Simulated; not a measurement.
Input and command of a plane-wave DFT calculation:

```yaml
crystal:
  lattice:
    - [6.558081161, 5.6794648854, 0.0]
    - [1.6395202902, -8.5191973282, 0.0]
    - [0.0, 0.0, -12.7928249833]
  atoms:
    - { symbol: W, position: [0.5206457115, 0.9043506335, 0.7469058844] }
    - { symbol: W, position: [0.383704922, 0.4793542885, 0.7469058844] }
    - { symbol: W, position: [0.2409741752, 0.0485775894, 0.7467254383] }
    - { symbol: W, position: [0.8076034141, 0.7590258248, 0.7467254383] }
    - { symbol: W, position: [0.6666666667, 0.3333333333, 0.7475539041] }
    - { symbol: W, position: [0.0956493665, 0.616295078, 0.7469058844] }
    - { symbol: W, position: [0.9514224106, 0.1923965859, 0.7467254383] }
    - { symbol: W, position: [0.3333333333, 0.6666666667, 0.2524460959] }
    - { symbol: W, position: [0.1923965859, 0.2409741752, 0.2532745617] }
    - { symbol: W, position: [0.0485775894, 0.8076034141, 0.2532745617] }
    - { symbol: W, position: [0.616295078, 0.5206457115, 0.2530941156] }
    - { symbol: W, position: [0.4793542885, 0.0956493665, 0.2530941156] }
    - { symbol: W, position: [0.9043506335, 0.383704922, 0.2530941156] }
    - { symbol: W, position: [0.7590258248, 0.9514224106, 0.2532745617] }
    - { symbol: Se, position: [0.3333333333, 0.6666666667, 0.6142025201] }
    - { symbol: Se, position: [0.1907433435, 0.2388136803, 0.615777085] }
    - { symbol: Se, position: [0.0480703368, 0.8092566565, 0.615777085] }
    - { symbol: Se, position: [0.6190490325, 0.5230837554, 0.6145498947] }
    - { symbol: Se, position: [0.4769162446, 0.0959652772, 0.6145498947] }
    - { symbol: Se, position: [0.9040347228, 0.3809509675, 0.6145498947] }
    - { symbol: Se, position: [0.7611863197, 0.9519296632, 0.615777085] }
    - { symbol: Se, position: [0.5236735257, 0.9043507955, 0.1199244759] }
    - { symbol: Se, position: [0.3806772698, 0.4763264743, 0.1199244759] }
    - { symbol: Se, position: [0.242206591, 0.0486947893, 0.1229741567] }
    - { symbol: Se, position: [0.8064881984, 0.757793409, 0.1229741567] }
    - { symbol: Se, position: [0.6666666667, 0.3333333333, 0.1199251124] }
    - { symbol: Se, position: [0.0956492045, 0.6193227302, 0.1199244759] }
    - { symbol: Se, position: [0.9513052107, 0.1935118016, 0.1229741567] }
    - { symbol: Se, position: [0.3333333333, 0.6666666667, 0.8800748876] }
    - { symbol: Se, position: [0.1935118016, 0.242206591, 0.8770258433] }
    - { symbol: Se, position: [0.0486947893, 0.8064881984, 0.8770258433] }
    - { symbol: Se, position: [0.6193227302, 0.5236735257, 0.8800755241] }
    - { symbol: Se, position: [0.4763264743, 0.0956492045, 0.8800755241] }
    - { symbol: Se, position: [0.9043507955, 0.3806772698, 0.8800755241] }
    - { symbol: Se, position: [0.757793409, 0.9513052107, 0.8770258433] }
    - { symbol: Se, position: [0.5230837554, 0.9040347228, 0.3854501053] }
    - { symbol: Se, position: [0.3809509675, 0.4769162446, 0.3854501053] }
    - { symbol: Se, position: [0.2388136803, 0.0480703368, 0.384222915] }
    - { symbol: Se, position: [0.8092566565, 0.7611863197, 0.384222915] }
    - { symbol: Se, position: [0.6666666667, 0.3333333333, 0.3857974799] }
    - { symbol: Se, position: [0.0959652772, 0.6190490325, 0.3854501053] }
    - { symbol: Se, position: [0.9519296632, 0.1907433435, 0.384222915] }
    - { symbol: Li, position: [0.0, 0.0, 0.0] }
  host:
    lattice:
      - [3.2790405805, 0.0, 0.0]
      - [-1.6395202902, 2.8397324427, 0.0]
      - [0.0, 0.0, 12.7928249833]
    atoms:
      - { symbol: W, position: [0.6666666667, 0.3333333333, 0.2500159354] }
      - { symbol: W, position: [0.3333333333, 0.6666666667, 0.7499840646] }
      - { symbol: Se, position: [0.3333333333, 0.6666666667, 0.3816758324] }
      - { symbol: Se, position: [0.6666666667, 0.3333333333, 0.8816435266] }
      - { symbol: Se, position: [0.3333333333, 0.6666666667, 0.1183564734] }
      - { symbol: Se, position: [0.6666666667, 0.3333333333, 0.6183241676] }
total_charge: 1
basis:
  ecutwfc: 420
  xc_grid: 2
kpoints:
  mp_grid: { grid: [2, 2, 2], shift: [0.0, 0.0, 0.0] }
hamiltonian:
  xc: pbe
  dispersion: d3bj
scf:
  occupations: { method: gaussian, width: 0.01 }
output:
  forces: true
  stress: false
  eigenvalues: true
  charged_corrections:
    defect_position: [0.0, 0.0, 0.0]
    epsilon: [[15.7569, 0.0, 0.0], [0.0, 15.7569, 0.0], [0.0, 0.0, 8.2207]]
  write_density: true
  write_potential: true
  elf: true
  volumetric_format: npy
relax:
  adjacent_minimum: "off"
  f_tol: 0.025
  max_steps: 45
```

```bash
dft run input.yaml --threads 4 --pin off --max-ram 10240MiB --backend cpu --events-out ev --progress --plain --runs-dir out
```

Processor: AMD EPYC 7B13 (Zen 3), 4 threads, on a host shared with other jobs.

**Question.** Estimate time, memory and problem size.

**Answer.** About 100 s on 4 threads of AMD EPYC 7B13 (Zen 3), on a shared host, peak memory 5.4 GiB. It solves 388 bands at 4 k points (the mesh reduced by symmetry) with about 16321 plane waves, in 25 SCF iterations over 3 ionic steps.
